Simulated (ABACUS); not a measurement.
SiO2, 9 atoms in the cell. It takes space group R32 (No. 155, trigonal). The conventional cell has a = 7.951 Å, b = 7.951 Å, c = 7.850 Å, α = 90.00°, β = 90.00°, γ = 120.00°. Around Si (site symmetry 2) lie 4 O at 1.61 to 1.62 Å. O (site symmetry 2) is surrounded by 2 Si at 1.61 Å. O (site symmetry 2) is surrounded by 2 Si at 1.62 Å. The cell comes from a database or a generator and needn't be the stable form of this composition.

* Program: ABACUS 3.10.1
* Task: single point
* Functional: PBE
* Potentials or basis: PseudoDojo NC SR 0.4.1 PBE standard
* Cutoff: 1143 eV
* Density cutoff: 4572 eV
* Basis: plane waves
* k mesh: 5 × 5 × 5
* Occupations: fermi-dirac, width 0.05 eV
* Spin: no spin polarisation
* Radial cutoff of the potentials (pseudo_rcut): 7 bohr
* SCF threshold on the density: 1e-08
* Max SCF steps: 100
* Eigensolver: dav
* Mixing: broyden
* Mixing share: 0.7
* Symmetry key: 1
* Bands: 29

Potentials or basis: PseudoDojo NC SR 0.4.1 PBE standard, plane waves.

Launch:

```bash
$ OMP_NUM_THREADS=1 mpirun -np 4 abacus > log
```

Hardware: 4 MPI ranks on INTEL(R) XEON(R) PLATINUM 8581C CPU @ 2.10GHz (Emerald Rapids), with other jobs on the host.

Problem. Estimate the wall time of this run.

Solution. It took 34 s on 4 MPI ranks on INTEL(R) XEON(R) PLATINUM 8581C CPU @ 2.10GHz (Emerald Rapids), with other jobs on the host, peak memory 0.48 GiB a rank. Counts: scf iterations 9, k points 19, bands 29, ranks 4.
